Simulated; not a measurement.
**LaCu2, a database entry at a rescaled volume**

```
La Cu
1.0
     2.17002    3.75858    0.00000
    -2.17002    3.75858    3.81463
     4.34003    0.00000    3.81463
La Cu
2 4
Direct
  0.00000 0.00000 0.00000
  0.50000 0.50000 0.50000
  0.25000 0.41670 0.08330
  0.75000 0.91670 0.58330
  0.24995 0.08335 0.41665
  0.74995 0.58335 0.91665
```

The numbers come from plane-wave PAW DFT: PBE, collinear spin, 420 eV, 5×5×5 Γ-centred k points, gaussian occupations (width 0.0238 eV). Nothing was relaxed.

The state carries no moments; the state need not be the lowest.

Task: Give the Bader charges.

Result: Bader charges in e: La +1.33, Cu -0.66. In the mean La gives up most and Cu takes most.

Task: Is it stable against the elements?

Result: -0.23 eV an atom against the elements' usual phases (free molecules for gases, crystals otherwise, with no correction for O₂ or N₂), so it is bound against them; other compounds may still compete. Relaxing would lower it.

Task: Are the atoms at rest?

Result: Nearly at rest: the largest force is 0.012 eV/Å.

Task: Is there a gap?

Result: It is a metal, with about 4 states/eV a cell as the mean within 0.25 eV of the Fermi level, mostly La d (54 %) and La s (14 %).

Origin: a database entry at a rescaled volume. Caveats: the k mesh is coarse if the cell is a metal; f levels without a U or exact exchange are poorly placed.

The run behind this (6 atoms in its input) took 5.4 min (wall time) on one thread (processor not recorded). The program was a development build.
